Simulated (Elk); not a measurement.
## Pd: levels along high-symmetry lines

```xyz
2
Lattice="2.7837 0.0000 0.0000 -1.3918 2.4107 0.0000 0.0000 0.0000 4.6289" Properties=species:S:1:pos:R:3 pbc="T T T"
Pd    1.3918    0.8036    3.4717
Pd    0.0000    1.6071    1.1572
```

Atom numbers follow the list: Pd1, Pd2.

The cell is the one relaxed in the Materials Project (mp-2646997), not relaxed further here; entries there can be hypothetical.

Runs of this kind can end on a higher state of the open shell or of the magnetic order, so this needn't be the ground state of the method.

Level of theory: Elk 11.2.3 with local patches, DFT, PBE, all-electron APW+lo, Dirac cores, scalar-relativistic bands.

Sampling and basis: a Γ-centred 12×12×6 k mesh, Fermi–Dirac smearing of 0.0272 eV, R·Kmax = 8 on the mean sphere radius, lmax = 10, spin-polarised from start moments Pd1 up, Pd2 up, ending with a cell moment of 0.87 μB; no run of a second program bears this one out, and levels, gaps and moments can depend on Elk's basis and start.

Points in fractions of the reciprocal vectors of this cell: Γ (0, 0, 0), M (0.5, 0, 0), K (0.333, 0.333, 0), A (0, 0, 0.5), L (0.5, 0, 0.5), H (0.333, 0.333, 0.5). The path joins them by straight lines in the order Γ–M–K–Γ–A–L–H–A–L; legs that retrace an earlier one aren't tabulated. Energies are in eV from the Fermi level.

Task: Metal or insulator at this level of theory?

Result: No gap opens: metallic or semimetallic.

Task: Tabulate bands 14 to 21 of the spin-up channel, counted from the lowest band of the run, along the path.

Result: 
```
k (1/Å)  point  band 14  band 15  band 16  band 17  band 18  band 19  band 20  band 21
   0.00      Γ    -2.41    -2.41    -1.75    -1.75    -0.43    -0.43     0.89     6.48
   0.17           -2.45    -2.32    -1.85    -1.81    -0.96    -0.41     1.59     6.49
   0.35           -2.37    -2.26    -2.08    -1.96    -1.53    -0.35     2.80     6.52
   0.52           -2.15    -2.07    -1.96    -1.84    -1.70    -0.29     4.15     6.61
   0.70           -2.35    -2.08    -1.50    -1.46    -1.24    -0.24     5.58     6.80
   0.87           -2.52    -2.27    -0.93    -0.75    -0.63    -0.20     7.03     7.06
   1.04           -2.37    -2.14    -0.49    -0.33    -0.18     0.59     6.42     8.41
   1.22           -2.22    -1.84    -0.25    -0.18    -0.07     2.01     4.68     9.20
   1.30      M    -2.20    -1.80    -0.21    -0.18    -0.04     2.39     4.24     9.36
   1.39           -2.20    -1.84    -0.22    -0.19    -0.07     2.45     4.28     9.40
   1.55           -2.17    -2.16    -0.29    -0.29    -0.25     2.92     4.52     9.72
   1.72           -2.60    -2.10    -0.59    -0.42    -0.35     3.69     4.88     9.65
   1.89           -2.72    -1.97    -0.78    -0.52    -0.50     4.64     5.31     7.69
   2.06      K    -2.85    -1.90    -0.70    -0.70    -0.55     5.67     5.86     5.86
   2.22           -2.68    -1.98    -0.94    -0.52    -0.42     4.02     6.68     7.01
   2.39           -2.46    -2.17    -1.22    -0.47    -0.25     2.43     7.81     8.45
   2.56           -2.41    -2.23    -1.52    -0.40    -0.39     1.06     7.95     8.40
   2.72           -2.62    -2.02    -1.81    -0.81    -0.35    -0.08     6.87     7.23
   2.89           -2.58    -2.08    -1.84    -1.39    -0.97    -0.32     5.40     6.81
   3.06           -2.33    -2.31    -1.95    -1.67    -1.63    -0.32     4.01     6.60
   3.23           -2.39    -2.15    -2.08    -2.04    -1.46    -0.37     2.71     6.51
   3.39           -2.45    -2.33    -1.83    -1.82    -0.93    -0.41     1.55     6.48
   3.56      Γ    -2.41    -2.41    -1.75    -1.75    -0.43    -0.43     0.89     6.48
   3.71           -2.44    -2.44    -1.68    -1.68    -0.45    -0.45     0.39     7.14
   3.86           -2.52    -2.52    -1.48    -1.48    -0.66    -0.49    -0.49     8.70
   4.01           -2.63    -2.63    -1.75    -1.23    -1.23    -0.59    -0.59    10.63
   4.16           -2.73    -2.73    -2.58    -0.97    -0.97    -0.75    -0.75    12.70
   4.24      A    -2.77    -2.77    -2.77    -0.86    -0.86    -0.86    -0.86    13.74
   4.33           -2.75    -2.73    -2.73    -0.86    -0.86    -0.83    -0.83    13.76
   4.50           -2.71    -2.60    -2.60    -0.88    -0.88    -0.66    -0.66    13.95
   4.67           -2.76    -2.32    -2.32    -0.91    -0.91    -0.37    -0.37    14.29
   4.85           -2.60    -1.99    -1.99    -0.90    -0.90    -0.01    -0.01    14.49
   5.02           -1.96    -1.74    -1.74    -0.76    -0.76     0.46     0.46    12.47
   5.19           -1.64    -1.23    -1.23    -0.48    -0.48     1.14     1.14    10.32
   5.37           -1.63    -0.77    -0.77    -0.21    -0.21     2.04     2.04     8.54
   5.54      L    -1.63    -0.64    -0.64    -0.10    -0.10     2.55     2.55     7.74
   5.71           -1.79    -0.73    -0.73    -0.25    -0.25     2.99     2.99     7.78
   5.88           -2.18    -1.14    -1.14    -0.31    -0.31     3.97     3.97     7.90
   6.04           -2.59    -1.58    -1.58    -0.34    -0.34     5.17     5.17     8.10
   6.21           -2.76    -1.84    -1.84    -0.38    -0.38     6.36     6.36     8.37
   6.29      H    -2.76    -1.87    -1.87    -0.39    -0.39     6.66     6.66     8.38
   6.38           -2.77    -1.86    -1.86    -0.38    -0.38     6.30     6.30     8.62
   6.55           -2.73    -1.86    -1.86    -0.28    -0.28     4.67     4.67     9.88
   6.71           -2.70    -1.92    -1.92    -0.19    -0.19     3.00     3.00    11.17
   6.88           -2.87    -1.87    -1.87    -0.25    -0.25     1.56     1.56    12.73
   7.05           -3.09    -1.81    -1.81    -0.53    -0.53     0.54     0.54    14.49
   7.21           -2.98    -1.97    -1.97    -0.83    -0.83    -0.03    -0.03    14.72
   7.38           -2.82    -2.31    -2.31    -0.91    -0.91    -0.40    -0.40    14.26
   7.55           -2.72    -2.60    -2.60    -0.88    -0.88    -0.67    -0.67    13.93
   7.72           -2.75    -2.73    -2.73    -0.86    -0.86    -0.83    -0.83    13.76
   7.80      A    -2.77    -2.77    -2.77    -0.86    -0.86    -0.86    -0.86    13.74
```

Cost: the Elk run behind this (2 atoms in its input) took 5.1 min on one thread of Arm Neoverse N1. Command: `OMP_NUM_THREADS=1 elk`. The host was shared with other jobs, which can slow a run.
